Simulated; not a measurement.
Space group Pm-3m (No. 221). a = 4.080 Å, b = 4.080 Å, c = 4.080 Å, α = 90.00°, β = 90.00°, γ = 90.00°
| atom | site | symmetry | x | y | z |
| --- | --- | --- | --- | --- | --- |
| K | 1a | m-3m | 0.0000 | 0.0000 | 0.0000 |
| Ni | 1b | m-3m | 0.5000 | 0.5000 | 0.5000 |
| F | 3c | 4/mm.m | 0.5000 | 0.5000 | 0.0000 |

Equation of state of this KNiF$_{3}$ structure (not necessarily the ground state), with shape and atoms relaxed at each volume where symmetry leaves them free. Theory: DFT PBE, scalar-relativistic, plane waves, PAW.

Settings: cutoff 420 eV, Γ-centred mesh 8×8×8 on the computed 5-atom cell, Gaussian smearing of 0.02 eV; collinear spin.

| V (Å³/atom) | E − E(largest V) (meV/atom) | P (GPa) | gap on mesh (eV) |
| --- | --- | --- | --- |
| 11.951 | 31.70 | 12.79 | 0.53 |
| 12.359 | 4.47 | 8.73 | 0.61 |
| 12.766 | -13.28 | 5.32 | 0.69 |
| 13.174 | -23.00 | 2.44 | 0.75 |
| 13.581 | -26.07 | 0.02 | 0.81 |
| 13.988 | -23.42 | -2.02 | 0.85 |
| 14.396 | -16.06 | -3.75 | 0.85 |
| 14.939 | 0.00 | -5.63 | 0.85 |

Problem. Fit a third-order Birch–Murnaghan equation to E(V).

Solution. V0 = 13.58 Å³/atom, B0 = 74 GPa, B0' = 4.7.

The cell holds one magnetic atom, so it can only be ferromagnetic; an antiferromagnetic order may lie lower.

Symmetry holds off the tilts and polar distortions that many cubic perovskites undergo.

Cost: 8 runs of about 3.7 core-minutes in all, on AMD EPYC 7R43 (Zen 3) (shared hosts).